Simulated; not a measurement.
Runs of the program on SiO2. It takes space group P6_322 (No. 182, hexagonal). The conventional cell has a = 5.069 Å, b = 5.069 Å, c = 8.558 Å, α = 90.00°, β = 90.00°, γ = 120.00°. Si (site symmetry 3) has 4 O at 1.60 to 1.61 Å as nearest neighbours. Around O (site symmetry 2) lie 2 Si at 1.61 Å. Around O (site symmetry 32) lie 2 Si at 1.60 Å. The cell comes from a database or a generator and needn't be the stable form of this composition.

```tsv
task	level	cell	cutoff (eV)	basis error allowed	gap on the mesh (eV)	pressure (GPa)	largest force (eV/Å)
band structure	r2SCAN	as given	518	0.002 eV/atom	6.21	0.1	0.03
band structure	LDA	as given	518	0.002 eV/atom	5.41	(a)	0.05
single point	PBE	as given	562	0.001 eV/atom	5.62	(b)	0.25
single point	PBE	atoms moved at random, drawn with an rms of 0.05 Å	619	0.001 eV/atom	5.40	4.4	4.55
band structure	PBEsol	as given	518	0.002 eV/atom	5.63	2.0	0.14
```

Alike in all rows: potentials or basis all-electron LAPW, scalar-relativistic; no spin polarisation; k mesh 6 × 6 × 3; smearing fermi-dirac 0.05 eV.

Q: Fill in the values left out.

A: (a) -1.3; (b) 4.1.

Caveats: an odd mesh through Γ misses points on the zone boundary, where band edges often lie (some runs).

Wall times with 12 atoms in the input: PBEsol band structure, 32 s; r2SCAN band structure, 33 s; LDA band structure, 34 s; PBE single point (2 runs), 30 s to 2.1 min each. They ran on 8 threads of AMD EPYC 9R45 (Zen 5) or Intel Xeon 6975P-C (Granite Rapids). Each time covers all that its run computed. The hosts were shared with other jobs. The program was a development build.
